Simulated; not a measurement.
Runs of the program on TlBiTe2. It takes space group R-3m (No. 166, trigonal). Conventional cell: a = 4.527 Å, b = 4.527 Å, c = 23.118 Å, α = 90.00°, β = 90.00°, γ = 120.00°. Around Bi (site symmetry -3m) lie 6 Te at 3.25 Å. Tl (site symmetry -3m) is surrounded by 6 Te at 3.25 Å. Te (site symmetry 3m) has 3 Bi at 3.25 Å and 3 Tl at 3.25 Å as nearest neighbours.

```csv
task,level,cell,cutoff (eV),basis error allowed,gap on the mesh (eV),pressure (GPa),largest force (eV/Å)
band structure,r2SCAN,as given,163,0.002 eV/atom,(b),0.1,(a)
single point,PBE,"atoms moved at random, drawn with an rms of 0.05 Å",185,0.001 eV/atom,0.32,0.7,0.90
band structure,PBE,as given,163,0.002 eV/atom,0.32,0.7,0.82
single point,PBE,as given,177,0.001 eV/atom,0.32,0.7,0.82
band structure,LDA,as given,163,0.002 eV/atom,0.26,-3.0,(c)
band structure,PBEsol,as given,163,0.002 eV/atom,0.27,-1.7,0.80
```

Alike in all rows: potentials or basis all-electron LAPW, scalar-relativistic; no spin polarisation; k mesh 7 × 7 × 7; smearing fermi-dirac 0.05 eV.

Problem. Estimate the missing entries.

Solution. (a) 0.91; (b) 0.50; (c) 0.78.

Caveats: spin-orbit coupling is left out, which as a rule narrows the gap of such compounds by several tenths of an eV; the cell's inner coordinates are idealised or old, which leaves forces on the atoms; an odd mesh through Γ misses points on the zone boundary, where band edges often lie (some runs).

A k mesh can miss the band edges, and the runs leave out spin-orbit coupling on Bi, Te, Tl.

Wall time of the runs with 4 atoms in the input: LDA band structure, 32 s; PBE band structure, 33 s; PBEsol band structure, 34 s; r2SCAN band structure, 35 s; PBE single point (2 runs), 19 s to 2.7 min each. They ran on 2 threads of AMD EPYC 7R43 (Zen 3) or Intel Xeon 6975P-C (Granite Rapids). This isn't a like-for-like benchmark. The hosts were shared with other jobs. The program was a development build.
